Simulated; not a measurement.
## Calculated coordination and ¹⁷O quadrupole coupling for ZrO2

Cell: a computed structure from the Materials Project (it need not be an observed phase), taken as it stands.

Space group Pbca (No. 61); a = 5.2188, b = 5.3104, c = 10.2164 Å.

| site | Wyckoff | site symmetry | x | y | z |
| --- | --- | --- | --- | --- | --- |
| Zr | 8c | 1 | 0.5409 | 0.8412 | 0.1382 |
| O9 | 8c | 1 | 0.8346 | 0.6699 | 0.0338 |
| O11 | 8c | 1 | 0.2489 | 0.0871 | 0.2246 |

One atom of each set is listed.

All values are calculated (DFT, r2SCAN, plane waves and PAW, scalar-relativistic, 500 eV cutoff, Γ-centred 5×5×3 k-points, Fermi–Dirac smearing 0.02 eV), not measured.

Q(¹⁷O) = -25.58 mb.

(1) Rank these O sites by |C_Q|, smallest first.
A. O9: 3 Zr at 2.06–2.15 Å
B. O11: 4 Zr at 2.19–2.23 Å

Answers

(1) A (0.703 MHz, η = 0.99), B (0.960 MHz, η = 0.22).

Like point charges on the first shell alone (each adding as 1/d³) would put O9 above O11: the covalent part of each bond and the atoms beyond the first shell count as well.

Without spin–orbit coupling (the program notes it for Zr) the gradients can shift by some per cent, and by up to a factor of two, as the program warns.

Cost: a run of the calculation behind this (24 atoms in its input) took 43 s (wall time) on one thread of AMD EPYC 9R45 (Zen 5). Command: `dft run input.yaml --threads 1 --pin off --max-ram 2560MiB --backend cpu --events-out ev --progress --plain --runs-dir out`. The host was shared, and the program was a development build.
